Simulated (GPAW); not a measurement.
Runs of GPAW 26.7.0 on W. The structure is cubic, space group Im-3m (No. 229). The conventional cell has a = 3.165 Å, b = 3.165 Å, c = 3.165 Å, α = 90.00°, β = 90.00°, γ = 90.00°. Around W (site symmetry m-3m) lie 8 W at 2.74 Å. 

| task | level | potentials or basis | cell | smearing | optimizer | fmax | max steps | convergence | eigensolver | gap on the mesh (eV) | pressure (GPa) | relaxed volume (Å³/atom) |
| --- | --- | --- | --- | --- | --- | --- | --- | --- | --- | --- | --- | --- |
| relaxation of cell and atoms | revPBE+D3(BJ) | the program's PAW data sets (release 1.2.1) made for this functional, pw | relaxed | fermi-dirac 0.05 eV | FIRE | 0.01 eV/Å | 60 | density=1e-05 forces=0.0001 | - | none | 0.0 | 15.63 |
| relaxation of cell and atoms | RPBE+D4 | the program's PAW data sets (release 1.2.1) made for this functional, pw | relaxed | fermi-dirac 0.05 eV | BFGS | 0.02 eV/Å | 100 | density=1e-05 forces=0.0001 | - | none | 0.0 | 15.74 |
| relaxation of cell and atoms | revPBE+D4 | the program's PAW data sets (release 1.2.1) made for this functional, pw | relaxed | fermi-dirac 0.05 eV | FIRE | 0.01 eV/Å | 100 | density=1e-05 forces=0.0001 | - | none | -0.1 | (a) |
| single point | PBE | GPAW PAW data sets (gpaw-data 1.2.1), pw | as given | gaussian 0.027 eV | - | - | - | - | - | none | 5.8 | - |
| relaxation of cell and atoms | BLYP+D3(BJ) | PAW data sets generated in the run's folder for this functional, pw | relaxed | fermi-dirac 0.05 eV | FIRE | 0.02 eV/Å | 100 | density=1e-05 forces=0.0001 | davidson | none | -0.1 | (b) |

Alike in all rows: no spin polarisation; k mesh 12 × 12 × 12; cutoff (eV) 600.

Task: Estimate the missing entries.

Result: (a) 15.79; (b) 15.66.

Caveats: the real-space grid changes only in steps as the cell moves (some runs); pairwise dispersion overbinds metals, which lowers pressure and volume (some runs).

A k mesh can miss the band edges, and the runs leave out spin-orbit coupling on W.

A gap of «none» marks a metal or a gap under the smearing width.

Wall-clock times: PBE single point, 8.3 s; revPBE+D4 cell relaxation, 15 s; RPBE+D4 cell relaxation, 21 s; BLYP+D3(BJ) cell relaxation, 54 s; revPBE+D3(BJ) cell relaxation, 62 s. They ran on one thread of Arm Neoverse V2. This isn't a like-for-like benchmark. The hosts were shared with other jobs, which can slow a run.
